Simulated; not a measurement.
# Zone-centre phonons of RbCl at 20 GPa: input and output

All numbers below come from DFT LDA, scalar-relativistic, plane waves, PAW.

It can be run as:
```bash
dft run input.yaml --threads 1 --pin off --backend cpu --events-out ev --progress --plain --runs-dir out  # memory cap (--max-ram) not shown
```

Input (bare energies are in eV):
```yaml
crystal:
  lattice:
    - [3.3930940806, 0.0, 0.0]
    - [0.0, 3.3930940806, 0.0]
    - [0.0, 0.0, 3.3930940806]
  atoms:
    - { symbol: Rb, position: [0.0, 0.0, 0.0] }
    - { symbol: Cl, position: [0.5, 0.5, 0.5] }
basis:
  ecutwfc: 420
kpoints:
  mp_grid: { grid: [6, 6, 6] }
hamiltonian:
  xc: lda
scf:
  occupations: { method: fixed }
output:
  eigenvalues: true
phonons:
  method: dfpt
  dielectric: true
  rigid_motions: translations
  eigenvectors: true
```

Results section of the output:
```
--- Phonons (Γ-DFPT): 2 representative perturbations + reference, on 40 of 216 k-points (Σ response iterations 6) ---
  k mesh reduced under 8 symmetry operations, with k and −k counted as one. Each operation leaves every solved perturbation unchanged. A smaller set is not considered because the run solves the response ...
  ASR residual: 7.608e-5 → 0.000e0 eV/Å²; symmetrization residual: 4.229e-6 eV/Å²
  ASR residual per site (eV/Å²): 7.61e-5 6.64e-5
  Γ frequencies (cm⁻¹): 0.00 0.00 0.00 243.77 243.77 243.77
  ε∞ (high-frequency dielectric tensor):
        3.588335     0.000000     0.000000
        0.000000     3.588335     0.000000
        0.000000     0.000000     3.588335
  ε⁰ (static dielectric tensor: ions relaxed, cell fixed):
        4.926120    -0.000000    -0.000000
       -0.000000     4.926120     0.000000
       -0.000000     0.000000     4.926120
  ε⁰ − ε∞ (ionic part):
        1.337785    -0.000000    -0.000000
       -0.000000     1.337785     0.000000
       -0.000000     0.000000     1.337785
  softest optical mode at Γ: 243.77 cm⁻¹; the repairs (sum rule, projections) moved no ω² at Γ by more than (0.84 cm⁻¹)²
  Born effective charges Z* (e; rows j = field, columns β = displacement):
    site 0:
         1.25753   -0.00000   -0.00000
        -0.00000    1.25753   -0.00000
         0.00000    0.00000    1.25753
    site 1:
        -1.25753    0.00000    0.00000
         0.00000   -1.25753    0.00000
         0.00000    0.00000   -1.25753
  Z* charge neutrality: 4.243e-3 e pre-enforcement
  solved inside a basis spanned on kpoints, on 6×6×6 k-points, its susceptibility summed on 10×10×10: ε∞ is read to err by 1.0e-2, Z* by 1.3e-2 e (field_mesh: kpoints solves on kpoints); Z* is corrected for ...
  optical modes at Γ without the LO–TO term, one row a degenerate level:
      ω (cm⁻¹) modes IR ((D/Å)²/amu)
        243.77      3             4.3681
  optical modes at Γ + LO–TO along q̂ = [1.0000, 0.0000, 0.0000]:
      ω (cm⁻¹) modes IR ((D/Å)²/amu)
        243.77      2             2.9120
        285.62      1             1.4560
  optical modes at Γ + LO–TO along q̂ = [0.0000, 1.0000, 0.0000]:
      ω (cm⁻¹) modes IR ((D/Å)²/amu)
        243.77      2             2.9120
        285.62      1             1.4560
  optical modes at Γ + LO–TO along q̂ = [0.0000, 0.0000, 1.0000]:
      ω (cm⁻¹) modes IR ((D/Å)²/amu)
        243.77      2             2.9120
        285.62      1             1.4560
```

Other phases may be more stable at this pressure.

This CsCl-type form isn't the usual stable structure of the compound at low pressure.

The LDA phonon run behind this needed 10 s of wall time on one thread (processor not recorded). The program was a development build.
